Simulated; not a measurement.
# MnSe (Fm-3m): which electronic and magnetic state is lowest, part 2 of 2

Aim: start MnSe (Fm-3m) from several magnetic orders or shell fillings at one geometry and see which ends lowest.

DFT PBE, scalar-relativistic, plane waves, PAW. The steps go on from the part before.

## Step 4: Antiferromagnetic, doubled cell, propagation vector (0, 1/2, 1/2)

The COD entry's cell or inner coordinates are ideal or old and differ from later refinements, so a difference from it is no clean test against experiment.

The input, input.yaml:

```yaml
crystal:
  lattice:
    - [0.0, 2.7239995766, 2.7239995766]
    - [5.4479991532, 2.7239995766, 2.7239995766]
    - [5.4479991532, 5.4479991532, 0.0]
  atoms:
    - { symbol: Mn, position: [0.0, 0.0, 0.0], spin: 5.0 }
    - { symbol: Se, position: [0.5, 0.5, 0.0] }
    - { symbol: Mn, position: [0.0, 0.0, 0.5], spin: -5.0 }
    - { symbol: Se, position: [0.5, 0.5, 0.5] }
basis:
  ecutwfc: 420
  ecutrho_ratio: 4
kpoints:
  mp_grid: { grid: [10, 10, 5] }
hamiltonian:
  xc: pbe
scf:
  occupations: { method: gaussian, width: 0.05 }
output:
  forces: true
  stress: true
  eigenvalues: true
  populations: true
magnetization:
  spin_polarized: true
```

On the command line:

```bash
$ dft run input.yaml --threads 4 --pin off --max-ram 9216MiB --backend cpu --events-out ev --progress --plain --runs-dir out
```

The log of the run:

```text
Warning: RAYON_NUM_THREADS=4 ignored (pool sized by the plan → 4); use --threads N
Engine: dft, x86_64-unknown-linux-gnu
Pseudopotentials: kind: paw
Pseudopotential: Mn, paw, valence charge 15, recommended cutoff 420 eV (normal), Mn.paw
Pseudopotential: Se, paw, valence charge 16, recommended cutoff 420 eV (normal), Se.paw
Functional definition: PBE
  parameter kappa = 0.804
  parameter beta = 0.06672455060314922
  exchange = pbe_x(kappa = kappa, mu = beta*pi^2/3)
  correlation = pbe_c(beta = beta)
Crystal: 4 atoms, lattice volume = 80.850 Å³
Basis set: ecut = 420 eV, 1539 PW (Γ), exchange–correlation on 54×90×108 points (8 copies of the dense FFT grid, shifted against one another)
Bands: 44, of which v1, the nominal top of the filled ones, is band 31 counted from 1 (30 counted from 0)
Symmetry: 16 space group operations
Space group: P4/mmm (ITA 123), of the structure as read, at distance tolerance 4.3e-5 Å
Magnetic group: BNS 123.350 (UNI 1010), of the structure as read, at distance tolerance 4.3e-5 Å
k-points: 63 of 500
Non-local potential: Mn, projectors of the file, l = 0: 3, l = 1: 2, l = 2: 3, l = 3: 1
Non-local potential: Se, projectors of the file, l = 0: 2, l = 1: 2, l = 2: 3, l = 3: 1
PAW form: soft (Blöchl's): semilocal exchange-correlation on the pseudo side does not see the compensation charge
PAW one-centre angular grid: Mn, 590 points (default); XC on 64 Gauss nodes
PAW one-centre angular grid: Se, 590 points (default); XC on 64 Gauss nodes
Initial density: superposition of atomic densities (chi_scale 0.1, normalization cell, long waves kept (reshape's long-wave potential 0.00 eV rms))
Starting moments: Σ|m| = 10 μB on 2 of 4 sites
Starting magnetic order: antiferromagnet; a translation exchanges its spin sublattices: spin-degenerate at every k-point
Initial wavefunctions: pseudopotential atomic-orbital guess
Functional: x = pbe(κ = 0.804, μ = 0.2195149727645171), c = pbe(β = 0.06672455060314922)
SCF iter   1: F=—  HF=-18738.988117 eV  |F-HF|=—  |Δ(HF+E_count)|=         —  Δρ=8.18e-2 (↑8.18e-2 ↓8.18e-2)  dr2=1.97e1  dr2_m=7.09e-1  M=0.000 μB ∫|m|=8.314 μB  β_m=0.30  ethr=3.10e-3  ⟨swp⟩=4.9  Hψ=9460  notcnv=0  defer=22
Mixer restart at iter 1: flushing history
preconditioner: auto → Kerker (q_TF=auto, 2.610 Å⁻¹)  [metal: Δε(μ)=0.011 eV  Ē_g=8.932 eV  σ=0.050 eV  W_gap=0.13  n_scr=28 (ndim 8)  ℏωp=21.1 eV  f_vac=0.000  D(μ)=4.25/eV (n_scr^D=36)]
spin=Collinear: Kerker preconditioning applied to the charge; magnetization (m = ρ↑ − ρ↓) channel mixes plain (no charge-response kernel on spin).
SCF iter   2: F=—  HF=-18737.808964 eV  |F-HF|=—  |Δ(HF+E_count)|=    1.18e0  Δρ=3.35e-2 (↑3.35e-2 ↓3.35e-2)  dr2=3.94e0  dr2_m=1.63e-1  M=0.000 μB ∫|m|=8.787 μB  β_m=0.39  ethr=3.10e-3  ⟨swp⟩=3.0  Hψ=5795  notcnv=0  defer=443
SCF iter   3: F=—  HF=-18737.333192 eV  |F-HF|=—  |Δ(HF+E_count)|=   4.76e-1  Δρ=1.26e-2 (↑1.26e-2 ↓1.26e-2)  dr2=5.43e-1  dr2_m=2.54e-2  M=0.000 μB ∫|m|=8.997 μB  β_m=0.60  ethr=3.10e-3  ⟨swp⟩=2.4  Hψ=4083  notcnv=0  defer=439
SCF iter   4: F=—  HF=-18737.114127 eV  |F-HF|=—  |Δ(HF+E_count)|=   2.19e-1  Δρ=7.18e-3 (↑7.18e-3 ↓7.18e-3)  dr2=7.98e-2  dr2_m=8.74e-3  M=0.000 μB ∫|m|=9.194 μB  β_m=0.80  ethr=8.75e-4  ⟨swp⟩=3.0  Hψ=4332  notcnv=0  defer=437
SCF iter   5: F=—  HF=-18737.150330 eV  |F-HF|=—  |Δ(HF+E_count)|=   3.62e-2  Δρ=1.61e-3 (↑1.61e-3 ↓1.61e-3)  dr2=3.94e-3  dr2_m=7.06e-4  M=0.000 μB ∫|m|=9.218 μB  β_m=0.90  ethr=1.29e-4  ⟨swp⟩=3.0  Hψ=4040  notcnv=0  defer=422
SCF iter   6: F=—  HF=-18737.152041 eV  |F-HF|=—  |Δ(HF+E_count)|=   1.71e-3  Δρ=4.45e-4 (↑4.45e-4 ↓4.45e-4)  dr2=2.72e-4  dr2_m=7.92e-5  M=0.000 μB ∫|m|=9.224 μB  β_m=0.85  ethr=6.35e-6  ⟨swp⟩=2.0  Hψ=4672  notcnv=0  defer=422
SCF iter   7: F=—  HF=-18737.152037 eV  |F-HF|=—  |Δ(HF+E_count)|=   3.77e-6  Δρ=2.30e-4 (↑2.30e-4 ↓2.30e-4)  dr2=1.43e-4  dr2_m=7.78e-6  M=0.000 μB ∫|m|=9.225 μB  β_m=0.87  ethr=4.39e-7  ⟨swp⟩=2.0  Hψ=4430  notcnv=0  defer=422
SCF iter   8: F=—  HF=-18737.152091 eV  |F-HF|=—  |Δ(HF+E_count)|=   5.36e-5  Δρ=5.98e-5 (↑5.98e-5 ↓5.98e-5)  dr2=1.47e-5  dr2_m=4.07e-8  M=0.000 μB ∫|m|=9.225 μB  β_m=0.94  ethr=2.31e-7  ⟨swp⟩=2.0  Hψ=4412  notcnv=0  defer=422
SCF iter   9: F=—  HF=-18737.152101 eV  |F-HF|=—  |Δ(HF+E_count)|=   1.09e-5  Δρ=1.50e-5 (↑1.50e-5 ↓1.50e-5)  dr2=8.31e-7  dr2_m=8.96e-9  M=0.000 μB ∫|m|=9.224 μB  β_m=0.97  ethr=2.38e-8  ⟨swp⟩=2.0  Hψ=3634  notcnv=0  defer=422
SCF iter  10: F=—  HF=-18737.152102 eV  |F-HF|=—  |Δ(HF+E_count)|=   4.04e-7  Δρ=4.76e-6 (↑4.76e-6 ↓4.76e-6)  dr2=2.08e-8  dr2_m=1.35e-8  M=0.000 μB ∫|m|=9.224 μB  β_m=0.98  ethr=1.34e-9  ⟨swp⟩=2.0  Hψ=4236  notcnv=0  defer=422
SCF iter  11: F=-18737.152102 eV  HF=-18737.152102 eV  |F-HF|=1.82e-11  |Δ(HF+E_count)|=   6.17e-9  Δρ=3.89e-7 (↑3.89e-7 ↓3.89e-7)  dr2=2.25e-10  dr2_m=3.23e-11  M=0.000 μB ∫|m|=9.224 μB  ethr=3.36e-11  ⟨swp⟩=8.0  Hψ=12859  notcnv=0
SCF 1 converged in 11 iterations: F = -18737.152102 eV  dr2 = 2.25e-10
SCF converged after 11 iterations
Magnetization: 0.0000 μB (31.0000 up, 31.0000 down)
Absolute magnetization: 9.2213 μB (∫|ρ↑−ρ↓|, with the PAW one-centre terms)
Spin contamination: 4.7917 ħ² per cell (⟨S²⟩ above its minimum at these occupations)
Per-site moments (μB) at R_I (Å): [(4.276426187909807, 1.1236498253474996), (-0.046025753702289084, 1.1236498253475), (-4.2764261879098076, 1.1236498253475), (0.04602575370228935, 1.1236498253474996)]
Free energy (F): -18737.152102 eV
Harris-Foulkes:  -18737.152102 eV  (|F-HF|=1.82e-11)
Internal energy: -18737.151401 eV  (E = F + TS)
E sigma→0 (E₀):  -18737.151752 eV
Entropy (-TS):   -0.000700 eV (-0.175 meV/atom)
Fermi energy:    11.149911 eV
--- Per-component energies (eV) ---
  E_band       = -1299.463290
  E_kinetic    = 835.527483
  E_local      = -8828.163856  (includes V_loc(G=0)·N_el)
  E_nonlocal   = -685.939004
  E_hartree    = 4020.382499
  E_xc         = -430.024803
  E_vxc        = -479.661180  (∫ρ·V_xc dr)
  E_paw        = -6437.504361  (= ΣΔE_a)
  E_vpaw       = -181.991927  (= ΣTr[D̂ρ^β])
  E_aug_tail   = -0.001091  (compensation charges beyond the density's cutoff)
  E_ewald      = -7211.428268
  E_smearing   = -0.000700  (= −TS)
  E_closure    = -0.000000  (closes the sum)
  Σ components = -18737.152102   (vs F -18737.152102, Δ=0.00e0)
--- Forces (eV/Å), atoms counted from 1 ---
  atom   1  Mn     0.00000000    -0.00000000    -0.00000000
  atom   2  Se     0.00000000     0.00000000     0.00000000
  atom   3  Mn     0.00000000    -0.00000000     0.00000000
  atom   4  Se     0.00000000    -0.00000000    -0.00000000
  max |Σ_I F_I| component: 6.02e-30 eV/Å
--- Stress (GPa, compression-positive) ---
       -1.159404      -0.000000       0.000000
       -0.000000      -1.382086      -0.000000
        0.000000       0.000000      -1.382086
  P = ⅓ Tr σ = -1.3079 GPa (-13.079 kbar)
--- Band table (eV; the first three rows and the last of 126) ---
  k-point 0 ↑: bands = ["-70.9612", "-66.3295", "-39.7486", "-39.6965", "-39.6965", "-36.7944", "-36.7903", "-36.7879", "-36.7879", "-36.7857", "-36.7843", "-36.7816", "-36.7802", "-36.7761", "-36.7761", "-35.1869", "-35.1584", "-35.1584", "-3.2870", "-2.0049", "5.6239", "7.4386", "7.8441", "7.8510", "7.8510", "8.0356", "8.0356", "8.0820", "9.7222", "9.7266", "9.7266", "10.8790", "11.5710", "11.5836", "11.8903", "11.8903", "12.0431", "13.0135", "16.7877", "19.8669", "19.8669", "19.9645", "20.7034", "21.4411"]
  k-point 1 ↑: bands = ["-70.9612", "-66.3295", "-39.7486", "-39.6974", "-39.6967", "-36.7943", "-36.7901", "-36.7880", "-36.7879", "-36.7862", "-36.7842", "-36.7815", "-36.7803", "-36.7762", "-36.7761", "-35.1868", "-35.1593", "-35.1578", "-3.0613", "-1.9668", "5.8448", "6.4508", "7.1116", "7.6249", "7.7411", "7.8690", "7.8723", "8.3861", "8.6613", "9.4403", "10.0558", "11.4017", "11.9074", "11.9506", "12.0497", "12.3807", "13.1201", "14.5342", "17.2733", "18.3147", "18.9586", "19.2731", "20.0702", "20.3333"]
  k-point 2 ↑: bands = ["-70.9611", "-66.3294", "-39.7485", "-39.6988", "-39.6969", "-36.7941", "-36.7897", "-36.7880", "-36.7879", "-36.7870", "-36.7839", "-36.7814", "-36.7803", "-36.7763", "-36.7761", "-35.1867", "-35.1608", "-35.1568", "-2.5183", "-2.0557", "5.3444", "6.1599", "6.4035", "6.6370", "7.3429", "7.8982", "8.0487", "8.1489", "8.5613", "9.0285", "11.0988", "11.9359", "11.9460", "12.1109", "12.2880", "13.6465", "14.5757", "15.6941", "17.0980", "17.3380", "17.7611", "18.2806", "18.6081", "18.6412"]
  k-point 62 ↓: bands = ["-70.9611", "-66.3293", "-39.7483", "-39.6985", "-39.6985", "-36.7942", "-36.7905", "-36.7880", "-36.7880", "-36.7859", "-36.7835", "-36.7808", "-36.7799", "-36.7762", "-36.7762", "-35.1865", "-35.1612", "-35.1612", "-2.0347", "-1.9776", "5.6218", "5.6218", "7.5837", "7.5837", "7.9880", "8.0444", "8.0444", "8.0556", "8.0842", "8.1738", "8.3956", "11.2591", "11.4058", "11.4058", "11.9134", "12.3760", "12.4130", "12.7770", "16.9260", "16.9260", "21.5551", "21.5551", "22.2059", "22.8490"]
--- Löwdin populations: 4 sites ---
  site symbol       q [e]    m [muB]
     0     Mn     14.0103     4.4904
     1     Se     16.8508    -0.0774
     2     Mn     14.0103    -4.4904
     3     Se     16.8508     0.0774
  spilling = 0.004481 (of n_electrons = 62.000000)
```

It took 9.8 s on 4 threads of Intel Xeon Platinum 8259CL at 2.50GHz (Skylake/Cascade Lake), shared host; peak memory 0.74 GiB.

This gives: volume 20.213 Å³/atom, pressure -1.31 GPa, no gap, moments in the atoms' spheres Mn 4.28, -4.28 μB.

Spin moments on the atoms, as numbers (put along z; the direction is arbitrary without spin–orbit coupling):

| atom | x (μB) | y (μB) | z (μB) |
| --- | --- | --- | --- |
| Mn1 | 0.00 | 0.00 | 4.28 |
| Mn3 | 0.00 | 0.00 | -4.28 |

## Step 5: Small parallel starting moments

The input, input.yaml:

```yaml
crystal:
  lattice:
    - [0.0, 2.7239995766, 2.7239995766]
    - [2.7239995766, 0.0, 2.7239995766]
    - [2.7239995766, 2.7239995766, 0.0]
  atoms:
    - { symbol: Mn, position: [0.0, 0.0, 0.0], spin: 0.5 }
    - { symbol: Se, position: [0.5, 0.5, 0.5] }
basis:
  ecutwfc: 420
  ecutrho_ratio: 4
kpoints:
  mp_grid: { grid: [10, 10, 10] }
hamiltonian:
  xc: pbe
scf:
  occupations: { method: gaussian, width: 0.05 }
output:
  forces: true
  stress: true
  eigenvalues: true
  populations: true
magnetization:
  spin_polarized: true
```

On the command line:

```bash
$ dft run input.yaml --threads 4 --pin off --max-ram 9216MiB --backend cpu --events-out ev --progress --plain --runs-dir out
```

The log of the run:

```text
Warning: RAYON_NUM_THREADS=4 ignored (pool sized by the plan → 4); use --threads N
Engine: dft, x86_64-unknown-linux-gnu
Pseudopotentials: kind: paw
Pseudopotential: Mn, paw, valence charge 15, recommended cutoff 420 eV (normal), Mn.paw
Pseudopotential: Se, paw, valence charge 16, recommended cutoff 420 eV (normal), Se.paw
Functional definition: PBE
  parameter kappa = 0.804
  parameter beta = 0.06672455060314922
  exchange = pbe_x(kappa = kappa, mu = beta*pi^2/3)
  correlation = pbe_c(beta = beta)
Crystal: 2 atoms, lattice volume = 40.425 Å³
Basis set: ecut = 420 eV, 749 PW (Γ), exchange–correlation on 54×54×54 points (8 copies of the dense FFT grid, shifted against one another)
Bands: 20, of which v1, the nominal top of the filled ones, is band 16 counted from 1 (15 counted from 0)
Symmetry: 48 space group operations
Space group: Fm-3m (ITA 225), of the structure as read, at distance tolerance 3.4e-5 Å
Magnetic group: BNS 225.116 (UNI 1618), of the structure as read, at distance tolerance 3.4e-5 Å
k-points: 47 of 1000
Non-local potential: Mn, projectors of the file, l = 0: 3, l = 1: 2, l = 2: 3, l = 3: 1
Non-local potential: Se, projectors of the file, l = 0: 2, l = 1: 2, l = 2: 3, l = 3: 1
PAW form: soft (Blöchl's): semilocal exchange-correlation on the pseudo side does not see the compensation charge
PAW one-centre angular grid: Mn, 590 points (default); XC on 64 Gauss nodes
PAW one-centre angular grid: Se, 590 points (default); XC on 64 Gauss nodes
Initial density: superposition of atomic densities (chi_scale 0.1, normalization cell, long waves kept (reshape's long-wave potential 0.00 eV rms))
Starting moments: Σ|m| = 0.5 μB on 1 of 2 sites
Initial wavefunctions: pseudopotential atomic-orbital guess
Functional: x = pbe(κ = 0.804, μ = 0.2195149727645171), c = pbe(β = 0.06672455060314922)
SCF iter   1: F=—  HF=-9370.492242 eV  |F-HF|=—  |Δ(HF+E_count)|=         —  Δρ=2.71e-1 (↑2.71e-1 ↓1.28e-1)  dr2=1.08e1  dr2_m=1.44e1  M=3.836 μB ∫|m|=3.839 μB  β_m=0.30  ethr=3.10e-3  ⟨swp⟩=4.9  Hψ=7529  notcnv=0
Mixer restart at iter 1: flushing history
preconditioner: auto → Kerker (q_TF=auto, 2.610 Å⁻¹)  [metal: Δε(μ)=0.018 eV  Ē_g=6.853 eV  σ=0.050 eV  W_gap=0.20  n_scr=14 (ndim 8)  ℏωp=21.1 eV  f_vac=0.000  D(μ)=3.18/eV (n_scr^D=26)]
spin=Collinear: Kerker preconditioning applied to the charge; magnetization (m = ρ↑ − ρ↓) channel mixes plain (no charge-response kernel on spin).
SCF iter   2: F=—  HF=-9369.553196 eV  |F-HF|=—  |Δ(HF+E_count)|=   9.39e-1  Δρ=1.69e-1 (↑1.69e-1 ↓1.18e-1)  dr2=2.27e0  dr2_m=7.53e0  M=4.068 μB ∫|m|=4.071 μB  β_m=0.58  ethr=3.10e-3  ⟨swp⟩=2.9  Hψ=4642  notcnv=0  defer=52
SCF iter   3: F=—  HF=-9368.798765 eV  |F-HF|=—  |Δ(HF+E_count)|=   7.54e-1  Δρ=6.16e-2 (↑6.16e-2 ↓2.50e-2)  dr2=5.72e-1  dr2_m=6.71e-1  M=4.568 μB ∫|m|=4.574 μB  β_m=0.60  ethr=3.10e-3  ⟨swp⟩=2.6  Hψ=3494  notcnv=0  defer=61
SCF iter   4: F=—  HF=-9368.526661 eV  |F-HF|=—  |Δ(HF+E_count)|=   2.72e-1  Δρ=6.03e-3 (↑6.03e-3 ↓4.09e-3)  dr2=3.61e-2  dr2_m=8.16e-4  M=4.752 μB ∫|m|=4.758 μB  β_m=0.80  ethr=1.85e-3  ⟨swp⟩=2.7  Hψ=3477  notcnv=0  defer=64
SCF iter   5: F=—  HF=-9368.551070 eV  |F-HF|=—  |Δ(HF+E_count)|=         —  Δρ=4.04e-3 (↑8.73e-4 ↓4.04e-3)  dr2=8.84e-3  dr2_m=1.42e-3  M=4.759 μB ∫|m|=4.764 μB  β_m=0.80  ethr=1.17e-4  ⟨swp⟩=2.1  Hψ=2876  notcnv=0  defer=63
Mixer restart at iter 5: flushing history
SCF iter   6: F=—  HF=-9368.550513 eV  |F-HF|=—  |Δ(HF+E_count)|=   5.57e-4  Δρ=3.00e-3 (↑3.00e-3 ↓7.66e-4)  dr2=1.61e-3  dr2_m=9.83e-4  M=4.762 μB ∫|m|=4.767 μB  β_m=0.78  ethr=2.85e-5  ⟨swp⟩=2.3  Hψ=3421  notcnv=0  defer=63
SCF iter   7: F=—  HF=-9368.549583 eV  |F-HF|=—  |Δ(HF+E_count)|=   9.30e-4  Δρ=4.56e-4 (↑4.18e-4 ↓4.56e-4)  dr2=3.59e-4  dr2_m=7.57e-7  M=4.759 μB ∫|m|=4.764 μB  β_m=0.75  ethr=5.18e-6  ⟨swp⟩=2.1  Hψ=3687  notcnv=0  defer=63
SCF iter   8: F=—  HF=-9368.549573 eV  |F-HF|=—  |Δ(HF+E_count)|=   1.02e-5  Δρ=1.70e-4 (↑1.70e-4 ↓1.35e-4)  dr2=3.20e-5  dr2_m=1.25e-6  M=4.758 μB ∫|m|=4.763 μB  β_m=0.88  ethr=1.16e-6  ⟨swp⟩=1.6  Hψ=2242  notcnv=0  defer=63
SCF iter   9: F=—  HF=-9368.549616 eV  |F-HF|=—  |Δ(HF+E_count)|=   4.32e-5  Δρ=8.57e-5 (↑8.57e-5 ↓5.75e-5)  dr2=5.01e-6  dr2_m=5.09e-7  M=4.757 μB ∫|m|=4.762 μB  β_m=0.89  ethr=1.03e-7  ⟨swp⟩=2.9  Hψ=3052  notcnv=0  defer=63
SCF iter  10: F=—  HF=-9368.549620 eV  |F-HF|=—  |Δ(HF+E_count)|=   3.82e-6  Δρ=2.76e-5 (↑2.28e-5 ↓2.76e-5)  dr2=1.21e-6  dr2_m=3.14e-8  M=4.756 μB ∫|m|=4.762 μB  β_m=0.85  ethr=1.62e-8  ⟨swp⟩=2.0  Hψ=3093  notcnv=0  defer=63
SCF iter  11: F=—  HF=-9368.549620 eV  |F-HF|=—  |Δ(HF+E_count)|=   4.62e-7  Δρ=1.26e-5 (↑7.34e-6 ↓1.26e-5)  dr2=1.81e-7  dr2_m=4.97e-9  M=4.756 μB ∫|m|=4.762 μB  β_m=0.93  ethr=3.90e-9  ⟨swp⟩=2.0  Hψ=3078  notcnv=0  defer=63
SCF iter  12: F=—  HF=-9368.549620 eV  |F-HF|=—  |Δ(HF+E_count)|=   6.32e-8  Δρ=1.95e-6 (↑1.16e-6 ↓1.95e-6)  dr2=3.20e-9  dr2_m=3.23e-10  M=4.756 μB ∫|m|=4.762 μB  β_m=0.96  ethr=5.83e-10  ⟨swp⟩=2.0  Hψ=2508  notcnv=0  defer=63
SCF iter  13: F=-9368.549620 eV  HF=-9368.549620 eV  |F-HF|=1.27e-11  |Δ(HF+E_count)|=  8.42e-10  Δρ=8.05e-7 (↑8.05e-7 ↓6.71e-7)  dr2=1.20e-10  dr2_m=1.66e-10  M=4.756 μB ∫|m|=4.762 μB  ethr=1.03e-11  ⟨swp⟩=4.5  Hψ=6577  notcnv=0
SCF 1 converged in 13 iterations: F = -9368.549620 eV  dr2 = 1.20e-10
SCF converged after 13 iterations
Magnetization: 4.7564 μB (17.8782 up, 13.1218 down)
Absolute magnetization: 4.7566 μB (∫|ρ↑−ρ↓|, with the PAW one-centre terms)
Spin contamination: 0.0331 ħ² per cell (⟨S²⟩ above its minimum at these occupations)
Per-site moments (μB) at R_I (Å): [(4.294980008567902, 1.1236498253475), (0.12265710877283605, 1.1236498253475)]
Free energy (F): -9368.549620 eV
Harris-Foulkes:  -9368.549620 eV  (|F-HF|=1.27e-11)
Internal energy: -9368.548720 eV  (E = F + TS)
E sigma→0 (E₀):  -9368.549170 eV
Entropy (-TS):   -0.000901 eV (-0.450 meV/atom)
Fermi energy:    11.074628 eV
--- Per-component energies (eV) ---
  E_band       = -650.068384
  E_kinetic    = 417.710971
  E_local      = -4413.629963  (includes V_loc(G=0)·N_el)
  E_nonlocal   = -343.004819
  E_hartree    = 2009.821088
  E_xc         = -215.012679
  E_vxc        = -239.840137  (∫ρ·V_xc dr)
  E_paw        = -3218.718638  (= ΣΔE_a)
  E_vpaw       = -90.945973  (= ΣTr[D̂ρ^β])
  E_aug_tail   = -0.000546  (compensation charges beyond the density's cutoff)
  E_ewald      = -3605.714134
  E_smearing   = -0.000901  (= −TS)
  E_closure    = -0.000000  (closes the sum)
  Σ components = -9368.549620   (vs F -9368.549620, Δ=0.00e0)
--- Forces (eV/Å), atoms counted from 1 ---
  atom   1  Mn    -0.00000000     0.00000000    -0.00000000
  atom   2  Se    -0.00000000     0.00000000     0.00000000
  max |Σ_I F_I| component: 3.42e-30 eV/Å
--- Stress (GPa, compression-positive) ---
       -1.324590       0.000000       0.000000
       -0.000000      -1.324590       0.000000
       -0.000000       0.000000      -1.324590
  P = ⅓ Tr σ = -1.3246 GPa (-13.246 kbar)
--- Band table (eV; the first three rows and the last of 94) ---
  k-point 0 ↑: bands = ["-70.9690", "-39.7202", "-39.7202", "-39.7202", "-36.8212", "-36.8212", "-36.8149", "-36.8149", "-36.8149", "-3.4131", "7.6292", "7.6292", "7.6292", "7.7215", "7.7215", "9.6190", "9.6190", "9.6190", "12.0937", "19.3590"]
  k-point 1 ↑: bands = ["-70.9690", "-39.7207", "-39.7204", "-39.7204", "-36.8212", "-36.8212", "-36.8149", "-36.8149", "-36.8149", "-3.3240", "7.4756", "7.5036", "7.5036", "7.6811", "7.6811", "8.9303", "9.8586", "9.8586", "12.9040", "18.4163"]
  k-point 2 ↑: bands = ["-70.9690", "-39.7218", "-39.7207", "-39.7207", "-36.8209", "-36.8209", "-36.8148", "-36.8148", "-36.8148", "-3.0738", "6.6879", "7.1149", "7.1149", "7.7698", "7.7698", "8.3478", "10.3628", "10.3628", "13.9645", "17.6734"]
  k-point 46 ↓: bands = ["-66.3348", "-36.7956", "-36.7950", "-36.7908", "-36.7905", "-36.7902", "-35.1752", "-35.1742", "-35.1723", "-1.8603", "6.3175", "6.9480", "7.2589", "11.6947", "12.0244", "12.1725", "12.3230", "12.3770", "15.6924", "18.2842"]
--- Löwdin populations: 2 sites ---
  site symbol       q [e]    m [muB]
     0     Mn     14.0098     4.5031
     1     Se     16.8443     0.2127
  spilling = 0.004703 (of n_electrons = 31.000000)
```

Run time: 3.6 s. Hardware: 4 threads of Intel Xeon Platinum 8259CL at 2.50GHz (Skylake/Cascade Lake), shared host; peak memory 0.46 GiB.

In short: volume 20.213 Å³/atom, pressure -1.32 GPa, a metal on this mesh, moments in the atoms' spheres Mn 4.29; Se 0.12 μB.

The typed moments are small, but the first cycle already holds 3.8 μB per cell: the program filled the open shells as in the free atom, so this is no test of a weak start.

## Step 6: The magnetic starts side by side

Energies have the smearing extrapolated to zero.

| start | from the base state (meV/atom) | gap (eV) | pressure (GPa) | moments in spheres (μB) |
| --- | --- | --- | --- | --- |
| ferromagnetic | 0.0 | metal | -1.32 | Mn 4.29; Se 0.12 |
| no spin polarisation | 1143.1 | metal | -18.24 | none |
| antiferromagnetic, doubled cell, propagation vector (0, 0, 1/2) | -61.5 | 0.74 | -1.76 | Mn 4.20, -4.20 |
| antiferromagnetic, doubled cell, propagation vector (0, 1/2, 1/2) | -13.4 | metal | -1.31 | Mn 4.28, -4.28 |
| small parallel starting moments | 0.0 | metal | -1.32 | Mn 4.29; Se 0.12 |

Propagation vectors are in units of the typed cell's reciprocal vectors.

## Step 7: Summary of results

This closing draws on all 2 parts.

| quantity | value |
| --- | --- |
| lowest magnetic start | antiferromagnetic, doubled cell, propagation vector (0, 0, 1/2) |
| next in this table | 48.1 meV/atom higher |

What this shows: The lowest state comes from the start «antiferromagnetic, doubled cell, propagation vector (0, 0, 1/2)»; the next lies 48.1 meV/atom higher. At this cell, forbidding spin polarisation costs 1205 meV/atom. Only a few orders and starts were tried, so a lower state isn't excluded.
